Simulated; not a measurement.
The system is B2W.

```
W B
1.0
     3.02000    0.00000    0.00000
    -1.51000    2.61540    0.00000
     0.00000    0.00000    3.05000
W B
1 2
Cartesian
  0.0000 0.0000 0.0000
  1.5100 0.8718 1.5250
  0.0000 1.7436 1.5250
```

Base run:

- Program: an electronic-structure code
- Functional: PBEsol
- Potentials or basis: built-in PAW
- Cutoff: 420 eV (not typed: the program's choice for these potentials)
- k mesh: 10 × 10 × 9
- Occupations: fermi-dirac, width 0.05 eV
- Spin: no spin polarisation

Its results: band gap on the k mesh none (metal or under the smearing width); pressure 29.7 GPa.

Problem. The run is repeated on the same cell with these changes: potentials or basis from built-in PAW to JTH PAW; cutoff from 420 eV (not typed: the program's choice for these potentials) to 1290 eV (not typed: the program's choice for these potentials). What comes out?

Solution. Band gap on the k mesh none (metal or under the smearing width); pressure 31.0 GPa.

Caveats: the pressure on the cell as given is tens of GPa; the PAW data sets come from PBE, with cores solved anew for the run's functional, which leaves a small shift of forces and pressure (some runs).

Run times: of two timed runs behind this (PBEsol single point; inputs of 3 atoms), the shorter took 2.6 s of wall time and the longer 5.9 s, on 2 threads of Intel Xeon at 2.5 GHz (Skylake/Cascade Lake). The hosts were shared, so the times are rough. The program was a development build.
